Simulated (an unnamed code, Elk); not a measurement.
Core levels of Ca

```
Ca
1.0
     0.00000    2.79420    2.79420
     2.79420    0.00000    2.79420
     2.79420    2.79420    0.00000
Ca
1
Direct
  0.00000 0.00000 0.00000
```

The structure is an experimental refinement, used without relaxation.

Method: DFT, PBE, all-electron APW+lo, Dirac cores, scalar-relativistic bands in Elk 11.2.3 with local patches.

Numerical set-up: a Γ-centred 9×9×9 k mesh, Fermi–Dirac smearing of 0.0544 eV, R·Kmax = 8 on the mean sphere radius, lmax = 10, no spin polarisation; local orbitals for empty d or f shells were added to the species files; the unnamed code's LAPW agrees with Elk's plain run of this crystal in finding no gap (where the two part, Elk's levels and gaps are left out).

Levels are Kohn–Sham eigenvalues in eV below the Fermi level. Cores are solved by the Dirac equation on point nuclei, without Breit or QED terms; the bands are scalar-relativistic. These are initial-state values: measured binding energies are usually larger (except deep s levels of the heaviest atoms), while splittings and shifts carry over better.

Ca (sphere radius 2.40 bohr, 18.08 e inside): 1s 3943.9, 2s 409.15, 2p1/2 331.99, 2p3/2 328.31

**Question.** What are the spin–orbit splittings of the core shells of Ca?

**Answer.** 2p 3.7 eV.

Wall times: unnamed code, 1.4 s on one thread (processor not recorded). Time covers all that its run computed. Some hosts were shared with other jobs. The unnamed code was a development build.
